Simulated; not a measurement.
Computed with DFT PBE, scalar-relativistic, plane waves, PAW. All cells share a 420 eV cutoff and Γ-centred k meshes spaced at most about 0.3 Å⁻¹ (about 0.25 or finer for metals, 2π included). Spin is collinear.

Each guess is relaxed in cell and atoms at zero pressure, on a coarse mesh first where it starts far from rest and then on a converged one. The steps can't lower the symmetry of the start, but it can rise. Energies are static (0 K, no zero-point motion).

Two unrelaxed guesses for Mn3B4:

Guess 1. (collinear spin from parallel moments)

```
CELL_PARAMETERS angstrom
-2.67855 2.67855 2.67855
2.67855 -2.67855 2.67855
2.67855 2.67855 -2.67855
ATOMIC_POSITIONS crystal
Mn 0.00000 0.50000 0.50000
Mn 0.50000 0.00000 0.50000
Mn 0.50000 0.50000 0.00000
B 0.50000 0.50000 0.50000
B 0.00000 0.00000 0.50000
B 0.00000 0.50000 0.00000
B 0.50000 0.00000 0.00000
```

Guess 2. (collinear spin from parallel moments)

```
CELL_PARAMETERS angstrom
4.74071 0.00000 0.00000
-2.37035 4.10557 0.00000
0.00000 0.00000 3.68887
ATOMIC_POSITIONS crystal
Mn 0.50000 0.00000 0.00000
Mn 0.00000 0.50000 0.00000
Mn 0.50000 0.50000 0.00000
B 0.00000 0.00000 0.69809
B 0.00000 0.00000 0.30191
B 0.33333 0.66667 0.00000
B 0.66667 0.33333 0.00000
```

Problem. Where do they end, and which end is lower?

Solution. Guess 1 ends lower, by 1.35 eV/atom. Guess 1: Im-3m at 11.0 Å³/atom → Im-3m at 8.6 Å³/atom; Guess 2: P6/mmm at 10.3 Å³/atom → P6/mmm at 16.8 Å³/atom. Counting B atoms around Mn (those within 1.25 times the shortest such distance or 1.15 times the sum of covalent radii, 1.27 where that leaves under three), the end of guess 1 has Mn 8 and the end of guess 2 has Mn 2. The end of guess 2 holds B–B chains (shortest 1.50 Å); in the end of guess 1 the shortest B–B distance is 2.47 Å. End of guess 1. Conventional cell: a = 4.938 Å. Around Mn lie 8 B at 2.14 Å and 4 Mn at 2.47 Å; B has 6 Mn at 2.14 Å and 6 B at 2.47 Å. End of guess 2. Conventional cell: a = 6.714 Å, c = 3.012 Å. Mn has 2 B at 1.94 Å; B on a site of symmetry 6mm is surrounded by 2 B at 1.50–1.51 Å; B on a site of symmetry -6m2 has 3 Mn at 1.94 Å.

Ends held by symmetry can be saddle points. Neither end is the lowest form computed: that has space group Immm (No. 71), is reached from a cell as deposited in COD and lies 0.56 eV/atom below the better end. Even the lowest of the cells shown lies +0.16 eV/atom against the elements. Another magnetic order may lie lower. Some types were kept out of the candidates beforehand, so the set may lack a known form.
